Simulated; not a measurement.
## ZrO2: energy along a strain

ZrO2, Fm-3m, a = 5.116 Å. This isn't the usual stable structure of the compound. The program: PBE, PAW, 420 eV, Γ-centred 8×8×8 mesh on 3 atoms, Gaussian smearing 0.05 eV; no spin polarisation. Cell vectors (Å): 0.000 2.558 2.558; 2.558 0.000 2.558; 2.558 2.558 0.000. The cell is strained by x per cent times the pattern (1 1 0 0 0 0) in the order xx yy zz yz xz xy (engineering shears), with fractional coordinates held. y is the free energy over the start, V0 = 11.157 Å³/atom. Points with a strain past 8.5 % were computed too (5) and aren't used here.

```tsv
x (%)	y (meV/atom)
-7.50	?
-3.75	65.79
0.00	0.00
3.75	55.32
7.50	203.60
```

**Question.** Fit y = c2 x² + c3 x³ to the other rows, get the stiffness along the pattern, and predict the missing energy.

**Answer.** Least squares on the rows shown. y = 4.3174 x² − 0.093240 x³. The clamped-ion stiffness p·C·p = 2 × 43.17 eV × 160.2 / 11.157 Å³ = 1240 GPa. At x = -7.50 the fit asked for gives 282.19 meV/atom. The run gave 287.56 meV/atom, so the fit is 5.37 meV/atom too low, 1.9 % of the span of the series, against an rms of 0.29 meV/atom on the fitted rows. The row lies outside the fitted range. With a term in x⁴ added, a fit to the same known rows (none to spare) predicts 287.36 meV/atom, so most of the miss is curvature that the known rows already hold.

Run times: 10 of the runs behind this (PBE single point; inputs of 3 atoms) took 0.71 to 1.7 s of wall time each (median 1.5 s), on 1 to 2 threads of AMD EPYC 7R43 (Zen 3) or Arm Neoverse V2. Launch command of the longest: `dft run input.yaml --threads 1 --pin off --max-ram 2560MiB --backend cpu --events-out ev --progress --plain --runs-dir out`. The hosts were shared, so the times are rough. The program was a development build.
